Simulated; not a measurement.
SiO2:

```
CELL_PARAMETERS angstrom
-2.47729 2.47729 3.65567
2.47729 -2.47729 3.65567
2.47729 2.47729 -3.65567
ATOMIC_POSITIONS crystal
Si 0.75000 0.25000 0.50000
Si 0.00000 0.00000 0.00000
O 0.87500 0.02821 0.65321
O 0.77821 0.12500 0.15321
O 0.97179 0.62500 0.84679
O 0.37500 0.22179 0.34679
```

The cell comes from a database or a generator and needn't be the stable form of this composition.

Below is the output of the program for this cell. Logs are shortened: lines on timing, memory, paths and dates and some standing lists are left out, and cuts for length are marked.

```text
Warning: RAYON_NUM_THREADS=2 ignored (pool sized by the plan → 2); use --threads N
scf.n_extra_bands = 15 over 16 filled bands (N_el = 32.0): the run solves 31 bands
Engine: dft, aarch64-unknown-linux-gnu
Pseudopotentials: kind: paw
Pseudopotential: Si, paw, valence charge 4, recommended cutoff 420 eV (normal), Si.paw
Pseudopotential: O, paw, valence charge 6, recommended cutoff 420 eV (normal), O.paw
Functional definition: PBE
  parameter kappa = 0.804
  parameter beta = 0.06672455060314922
  exchange = pbe_x(kappa = kappa, mu = beta*pi^2/3)
  correlation = pbe_c(beta = beta)
Crystal: 6 atoms, lattice volume = 89.739 Å³
Basis set: ecut = 420 eV, 1769 PW (Γ), exchange–correlation on 72×72×72 points (8 copies of the dense FFT grid, shifted against one another)
Bands: 31, of which v1, the nominal top of the filled ones, is band 16 counted from 1 (15 counted from 0)
Symmetry: 8 space group operations
Space group: I-42d (ITA 122), of the structure as read, at distance tolerance 4.5e-5 Å
k-points: 59 of 512 (time reversal used)
Non-local potential: Si, projectors of the file, l = 0: 2, l = 1: 2, l = 2: 2
Non-local potential: O, projectors of the file, l = 0: 2, l = 1: 2, l = 2: 1
PAW form: soft (Blöchl's): semilocal exchange-correlation on the pseudo side does not see the compensation charge
PAW one-centre angular grid: Si, 110 points (default); XC on 64 Gauss nodes
PAW one-centre angular grid: O, 110 points (default); XC on 64 Gauss nodes
Initial density: superposition of atomic densities (neutral atoms: chi_scale 0, normalization atom), corrected by the library's trained network
Initial wavefunctions: pseudopotential atomic-orbital guess
Functional: x = pbe(κ = 0.804, μ = 0.2195149727645171), c = pbe(β = 0.06672455060314922)
SCF iter   1: F=—  HF=-3548.171903 eV  |F-HF|=—  |Δ(HF+E_count)|=         —  Δρ=9.21e-4  dr2=1.86e-4  ethr=1.77e-3  ⟨swp⟩=6.0  Hψ=10394  notcnv=0  defer=196
preconditioner: auto → none  [insulator: Δε(μ)=5.923 eV  Ē_g=19.557 eV  σ=0.050 eV  W_gap=1.00  n_scr=14 (ndim 8)  ℏωp=22.2 eV  f_vac=0.253  D(μ)=0.00/eV (n_scr^D=0)  ε∞_Penn≈2.3]
SCF iter   2: F=—  HF=-3548.173972 eV  |F-HF|=—  |Δ(HF+E_count)|=   2.07e-3  Δρ=5.41e-4  dr2=9.22e-5  ethr=5.82e-7  ⟨swp⟩=3.0  Hψ=3561  notcnv=0  defer=326
SCF iter   3: F=—  HF=-3548.174416 eV  |F-HF|=—  |Δ(HF+E_count)|=   4.44e-4  Δρ=2.54e-4  dr2=2.48e-5  ethr=2.88e-7  ⟨swp⟩=2.0  Hψ=2281  notcnv=0  defer=326
SCF iter   4: F=—  HF=-3548.174486 eV  |F-HF|=—  |Δ(HF+E_count)|=   6.95e-5  Δρ=4.86e-5  dr2=7.82e-7  ethr=7.75e-8  ⟨swp⟩=2.0  Hψ=2076  notcnv=0  defer=326
SCF iter   5: F=—  HF=-3548.174487 eV  |F-HF|=—  |Δ(HF+E_count)|=   1.08e-6  Δρ=2.33e-5  dr2=2.12e-7  ethr=2.44e-9  ⟨swp⟩=2.1  Hψ=2011  notcnv=0  defer=326
SCF iter   6: F=-3548.174487 eV  HF=-3548.174487 eV  |F-HF|=3.49e-9  |Δ(HF+E_count)|=   6.04e-9  Δρ=4.59e-6  dr2=8.48e-9  ethr=3.13e-10  ⟨swp⟩=11.2  Hψ=10358  notcnv=0
SCF 1 converged in 6 iterations: F = -3548.174487 eV  dr2 = 8.48e-9
  greatest PAW one-centre occupation: 0.862 electrons in one spin orbital (limit 2), on the O atom at site 5 (counted from 0), in its partial waves of l = 0
NSCF: frozen V_eff on 156 k-points
SCF converged after 6 iterations
Free energy (F): -3548.174487 eV
Harris-Foulkes:  -3548.174487 eV  (|F-HF|=3.49e-9)
Internal energy: -3548.174487 eV  (E = F + TS)
E sigma→0 (E₀):  -3548.174487 eV
Fermi energy:    3.837535 eV
--- Per-component energies (eV) ---
  E_band       = -188.697451
  E_kinetic    = 806.094220
  E_local      = -2347.396556  (includes V_loc(G=0)·N_el)
  E_nonlocal   = 240.758191
  E_hartree    = 869.868979
  E_xc         = -408.731672
  E_vxc        = -474.414662  (∫ρ·V_xc dr)
  E_paw        = -1662.771049  (= ΣΔE_a)
  E_vpaw       = -153.490443  (= ΣTr[D̂ρ^β])
  E_aug_tail   = 0.010485  (compensation charges beyond the density's cutoff)
  E_ewald      = -1046.007085
  E_smearing   = -0.000000  (= −TS)
  E_closure    = 0.000000  (closes the sum)
  Σ components = -3548.174487   (vs F -3548.174487, Δ=0.00e0)
--- Forces (eV/Å), atoms counted from 1 ---
  atom   1  Si     0.00000000     0.00000000    -0.00000000
  atom   2  Si     0.00000000    -0.00000000     0.00000000
  atom   3  O     -0.27067331    -0.00000000    -0.00000000
  atom   4  O     -0.00000000    -0.27067331    -0.00000000
  atom   5  O     -0.00000000     0.27067331     0.00000000
  atom   6  O      0.27067331     0.00000000     0.00000000
  max |Σ_I F_I| component: 6.29e-18 eV/Å
--- Stress (GPa, compression-positive) ---
        4.484955      -0.000000       0.000000
       -0.000000       4.484955       0.000000
        0.000000       0.000000       4.350703
  P = ⅓ Tr σ = 4.4402 GPa (44.402 kbar)
--- Band table (eV; the first three rows and the last of 59) ---
  k-point 0: bands = ["-18.4141", "-16.3330", "-16.3330", "-16.2736", "-8.4161", "-4.7145", "-4.7145", "-4.4476", "-1.7436", "-1.3124", "-0.8053", "-0.8053", "-0.7511", "0.0910", "0.7879", "0.7879", "6.7124", "9.6552", "11.4611", "11.4611", "11.5252", "12.8039", "12.8039", "13.8674", "14.5237", "14.6926", "15.8834", "15.8834", "16.1291", "16.5205", "17.7596"]
  k-point 1: bands = ["-18.3504", "-16.4378", "-16.3369", "-16.2815", "-8.2542", "-4.8541", "-4.6363", "-4.3630", "-1.7854", "-1.2595", "-0.9951", "-0.8152", "-0.8084", "0.1212", "0.7399", "0.7419", "7.0454", "9.8540", "10.9130", "11.3298", "12.1046", "12.5369", "12.7652", "13.6380", "14.4470", "14.5338", "15.9492", "16.1523", "16.6770", "16.7336", "17.9963"]
  k-point 2: bands = ["-18.1647", "-16.7177", "-16.3453", "-16.3025", "-7.8066", "-5.2086", "-4.4293", "-4.2022", "-1.8957", "-1.3667", "-1.1538", "-0.9890", "-0.7832", "0.1426", "0.6177", "0.6326", "7.9088", "10.3087", "10.5891", "11.0907", "12.2917", "12.4353", "12.8195", "12.8554", "14.0026", "14.6504", "15.9270", "16.2422", "17.1747", "17.7261", "18.3487"]
  k-point 58: bands = ["-17.4936", "-17.4936", "-16.3666", "-16.3666", "-6.2638", "-6.2638", "-4.1327", "-4.1327", "-1.6988", "-1.6988", "-1.2957", "-1.2957", "-0.6841", "-0.6841", "0.4703", "0.4703", "9.7200", "9.7200", "11.0865", "11.0865", "12.5098", "12.5098", "13.5662", "13.5662", "14.5457", "14.5457", "15.0282", "15.0282", "17.4851", "17.4851", "18.8135"]
```

Task: Write the input and the command behind it.

Result: Band structure with PBE, no spin polarisation. The files as run (others can give the same):

input.yaml
```yaml
crystal:
  lattice:
    - [-2.4772904627, 2.4772904627, 3.6556712422]
    - [2.4772904627, -2.4772904627, 3.6556712422]
    - [2.4772904627, 2.4772904627, -3.6556712422]
  atoms:
    - { symbol: Si, position: [0.75, 0.25, 0.5] }
    - { symbol: Si, position: [0.0, 0.0, 0.0] }
    - { symbol: O, position: [0.875, 0.02821387, 0.65321387] }
    - { symbol: O, position: [0.77821387, 0.125, 0.15321387] }
    - { symbol: O, position: [0.97178613, 0.625, 0.84678613] }
    - { symbol: O, position: [0.375, 0.22178613, 0.34678613] }
hamiltonian:
  xc: pbe
  pseudopotentials: { kind: paw }
kpoints:
  mp_grid: { grid: [8, 8, 8] }
  band_path:
    path:
      - [[0.0, 0.0, 0.0], [0.0, 0.0, 0.5], [-0.2296093669, 0.2296093669, 0.5], [-0.3648046834, 0.3648046834, 0.3648046834], [0.0, 0.0, 0.0], [0.5, 0.5, -0.5], [0.3648046834, 0.6351953166, -0.3648046834], [0.0, 0.5, 0.0], [0.25, 0.25, 0.25], [0.5, 0.5, -0.2296093669], [0.5, 0.5, -0.5]]
      - [[0.0, 0.0, 0.5], [0.25, 0.25, 0.25]]
    npoints: 14
scf:
  occupations: { method: fermi_dirac, width: 0.05 }
  n_extra_bands: 15
output:
  forces: true
  stress: true
  eigenvalues: true
  fatbands: true
```

Potentials or basis: built-in PAW.
Run with:
```bash
$ dft run input.yaml --threads 2 --pin off --max-ram 5632MiB --backend cpu --events-out ev --progress --plain --runs-dir out
```

Caveat: the pressure holds a Pulay correction of +0.5 GPa for the finite cutoff.

Timing: the PBE band structure behind this (6 atoms in its input) needed 27 s (wall time) on 2 threads of Arm Neoverse V2, with a peak memory of 0.44 GiB. The host was shared, so the time is rough. The program was a development build.
